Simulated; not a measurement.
# ThPd2Ge2 (ThCr2Si2-type structure)

**What was measured.** A cell as deposited of tetragonal ThPd2Ge2 (space group I4/mmm), temperature not stated, from the Crystallography Open Database (1984), has a, c = 4.295, 10.104 Å and 18.64 Å³/atom.

Level of theory: DFT, PBE, scalar-relativistic, no spin polarisation; plane waves to 420 eV with PAW datasets, 10×10×10 k-mesh, Gaussian smearing of 0.05 eV. The datasets are the program's generated set soft_2.

```xyz
5
Lattice="-2.1682 2.1682 5.1146 2.1682 -2.1682 5.1146 2.1682 2.1682 -5.1146" Properties=species:S:1:pos:R:3 pbc="T T T"
Th    0.0000    0.0000    0.0000
Pd    0.0000    2.1682    2.5573
Pd    2.1682    0.0000    2.5573
Ge    0.0000    0.0000    3.8771
Ge    0.0000    0.0000    6.3520
```

The start was a prototype's sites filled with these elements; the Crystallography Open Database holds the compound in this structure.

The cell above was scaled in volume, and shape and atoms were relaxed at each volume within its symmetry. Energies are counted from the cell above.

Cell and atoms are those of this level's equilibrium.

```
V (Å³/atom)  ΔE (meV/atom)  P (GPa)
      18.18           25.8      8.2
      18.47           13.2      5.7
      18.85            3.2      2.7
      19.24            0.0      0.0
      19.62            3.0     -2.4
      20.01           11.4     -4.6
      20.58              ?        ?
      21.16           63.6     -9.6
```

Problem. Fill in the withheld row.

Solution. ΔE (meV/atom): 33.0, P (GPa): -7.3.

Problem. What do the points give for the equilibrium volume, the bulk modulus and its pressure derivative (third-order Birch–Murnaghan)?

Solution. V0 = 19.23 Å³/atom, B0 = 127 GPa, B0′ = 4.9.

B0·V0 = 127.5 GPa × 19.23 Å³ = 15.30 eV/atom sets the scale: near the minimum ΔE ≈ ½ B0 V0 x², with x = V/V0 − 1, and a pressure of 1.3 GPa squeezes the volume by about 1 %. At the ends of the curve: x = −5.5 % predicts 23.0 meV/atom and the run gives 25.8; x = +10.0 % predicts 76.7 meV/atom and the run gives 63.6. Compression costs more and expansion less than the parabola says, since the crystal stiffens as it shrinks; B0′ measures that.

**Against experiment.** PBE gives 4.336, 10.229 Å and 19.24 Å³/atom, +3.2 % in volume (+1.1 % in length) from the database's cell. PBE usually overestimates volumes by a few per cent. Spin–orbit coupling, left out, also moves the volume of such heavy elements' compounds.

For elements this heavy, spin–orbit coupling would shift levels and gaps; it isn't included here. The run is a metal.

Wall-clock times with 5 atoms in the input, where recorded: PBE fixed-volume relaxation (7 runs), 26 to 28 s each; PBE single point, 44 s. They ran on 4 threads of Arm Neoverse V1. Launch command: `dft run input.yaml --threads 4 --pin off --max-ram 8192MiB --backend cpu --events-out ev --progress --plain --runs-dir out`. Each time covers all that its run computed. The hosts were shared, so the times are rough. The program was a development build.
